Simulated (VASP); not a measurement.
## ZnCl2: phonons with revPBE+D4

ZnCl2:

```
Zn Cl
1.0
     1.88700    1.08946    5.92167
    -1.88700    1.08946    5.92167
     0.00000   -2.17892    5.92167
Zn Cl
1 2
Direct
  0.00000 0.00000 0.00000
  0.75000 0.75000 0.75000
  0.25000 0.25000 0.25000
```

| Quantity | Value |
| --- | --- |
| Program | VASP 6.6.1 |
| Task | phonons |
| Functional | revPBE |
| Dispersion | D4 |
| Potentials or basis | VASP PAW PBE potentials, release 64 (Zn, Cl_h) |
| Cutoff | 980 eV |
| k mesh | 6 × 6 × 6 |
| Occupations | gaussian, width 0.05 eV |
| Spin | no spin polarisation |
| Further INCAR settings | ALGO = Fast; EDIFF = 1e-08; IBRION = 6; POTIM = 0.015; NSW = 1 |

The relaxed volume is 21.22 Å³/atom and the relaxed cell is a = 6.165 Å, b = 6.165 Å, c = 6.165 Å, α = 33.52°, β = 33.52°, γ = 33.52°. The space group after relaxing (to 0.05 Å) is R-3m (No. 166). The highest phonon frequency at Γ, LO-TO splitting left out is 254 cm⁻¹ and the dispersion energy per atom is -0.448 eV.

Step by step:
| step | energy change (eV) | largest force (eV/Å) | pressure (GPa) | volume (Å³) |
| --- | --- | --- | --- | --- |
| 1 | 0.0000 | 1.0535 | -7.02 | 73.04 |
| 2 | -0.3295 | 0.0212 | 0.22 | 62.33 |
| 3 | -0.3296 | 0.0038 | 0.03 | 62.50 |
| 4 | -0.3314 | 0.0186 | 0.07 | 62.50 |
| 5 | -0.3331 | 0.0562 | 0.17 | 62.49 |
| 6 | -0.3337 | 0.0583 | 0.05 | 62.79 |
| 7 | -0.3344 | 0.0634 | -0.26 | 63.54 |
| 8 | -0.3348 | 0.0347 | -0.14 | 63.56 |
| 9 | -0.3349 | 0.0015 | 0.02 | 63.58 |
| 10 | -0.3349 | 0.0003 | 0.02 | 63.58 |
| 11 | -0.3349 | 0.0002 | 0.02 | 63.59 |
| 12 | -0.3349 | 0.0000 | 0.00 | 63.65 |

Final structure:
```
Zn Cl
1.0
     1.77785    1.02644    5.81342
    -1.77785    1.02644    5.81342
     0.00000   -2.05288    5.81342
Zn Cl
1 2
Direct
  0.00000 0.00000 0.00000
  0.74569 0.74569 0.74569
  0.25431 0.25431 0.25431
```

Phonon frequencies in cm⁻¹ (negative: imaginary):
```
              q point                    frequencies
(0.000, 0.000, 0.000)  0 0 0 123 123 140 140 244 254
```

Wall time 59 min on 1 thread of Intel(R) Xeon(R) 6975P-C (Granite Rapids) (shared host), peak memory 0.87 GiB.

Caveat: the PAW data sets were made with another functional, which shifts forces and pressure a little.
